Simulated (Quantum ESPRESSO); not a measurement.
Write the native input for Quantum ESPRESSO 7.5 that does the following.

* Task: single point
* Functional: PBE
* Potentials or basis: SSSP 1.3 efficiency PBE
* Cutoff: 816 eV
* Density cutoff: 6531 eV
* k mesh: 7 × 7 × 5
* Occupations: fermi-dirac, width 0.05 eV
* Spin: no spin polarisation
* Mixing beta: 0.5
* Most SCF iterations: 120
* SCF threshold: 8e-10 Ry

ZnCdSe2:

```
Cd Se Zn
1.0
     4.15045    0.00000    0.00000
     0.00000    4.15045    0.00000
     0.00000    0.00000    5.96197
Cd Se Zn
1 2 1
Direct
  0.00000 0.00000 0.00000
  0.50000 0.00000 0.27392
  0.00000 0.50000 0.72608
  0.50000 0.50000 0.50000
```

The cell comes from a database or a generator and needn't be the stable form of this composition.

One way to write it, as run:

pw.in

```
&CONTROL
  calculation = 'scf'
  prefix = 'pwscf'
  outdir = './tmp'
  pseudo_dir = './pseudo'
  tprnfor = .true.
  tstress = .true.
  disk_io = 'nowf'
/
&SYSTEM
  ibrav = 0
  nat = 4
  ntyp = 3
  ecutwfc = 60
  ecutrho = 480
  nbnd = 31
  occupations = 'smearing'
  smearing = 'fd'
  degauss = 0.00367493
/
&ELECTRONS
  conv_thr = 8d-10
  electron_maxstep = 120
  mixing_beta = 0.5
/
ATOMIC_SPECIES
Cd   112.4140 Cd.pbe-dn-rrkjus_psl.0.3.1.UPF
Se    78.9710 Se_pbe_v1.uspp.F.UPF
Zn    65.3800 Zn_pbe_v1.uspp.F.UPF
CELL_PARAMETERS angstrom
   4.1504522600    0.0000000000    0.0000000000
   0.0000000000    4.1504522600    0.0000000000
   0.0000000000    0.0000000000    5.9619723100
ATOMIC_POSITIONS crystal
Cd     0.0000000000    0.0000000000    0.0000000000
Se     0.5000000000    0.0000000000    0.2739225900
Se     0.0000000000    0.5000000000    0.7260774100
Zn     0.5000000000    0.5000000000    0.5000000000
K_POINTS automatic
7 7 5 0 0 0
```

Potentials or basis: SSSP 1.3 efficiency PBE.

Command:

```sh
$ OMP_NUM_THREADS=2 pw.x -in pw.in > pw.out
```

Results of the run:

```
Pressure               : 1.7 GPa
Largest force          : 0.036 eV/Å
Band gap on the k mesh : 0.77 eV, direct
```

Run time: 3.2 min on 2 threads of Arm Neoverse V1 (shared host), peak memory 0.55 GiB.
